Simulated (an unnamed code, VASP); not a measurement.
# Two plane-wave programs on CsH

```
Cs H
1.0
     0.00000    3.18920    3.18920
     3.18920    0.00000    3.18920
     3.18920    3.18920    0.00000
Cs H
1 1
Cartesian
  0.0000 0.0000 0.0000
  3.1892 3.1892 3.1892
```

Alike in both runs: task single point; functional PBE; k mesh 6 × 6 × 6; no spin polarisation.

|  | VASP | unnamed code |
| --- | --- | --- |
| version | VASP 6.6.1 | unnamed code |
| potentials or method | VASP PAW PBE potentials, release 64 (Cs_sv, H) | plane waves, PAW |
| plane-wave cutoff (eV) | 520 | 420 |
| occupations | gaussian, width 0.01 eV | fixed |
| valence electrons in the cell | 10 | 10 |

```tsv
	VASP	unnamed code	unnamed code less VASP
gap on the k mesh at the Fermi level (eV)	2.31	2.33	+0.017
pressure (GPa)	0.3	0.3	-0.02
```

Caveats: spin-orbit coupling is left out, which moves the levels of the heavy elements. A k mesh can miss the band edges. PBE gaps usually lie below the measured ones, often by a third to a half.

Run times:

- unnamed code: 0.39 s of wall time on 4 threads of an Arm Neoverse V1, started by `dft run input.yaml --threads 4 --pin off --max-ram 3686MiB --backend cpu --events-out ev --progress --plain --runs-dir out`.

Each run was timed once on a host shared with other jobs, which can slow it. A time includes anything else that the run computed. The unnamed code was a development build. These times show the scale of the cost.
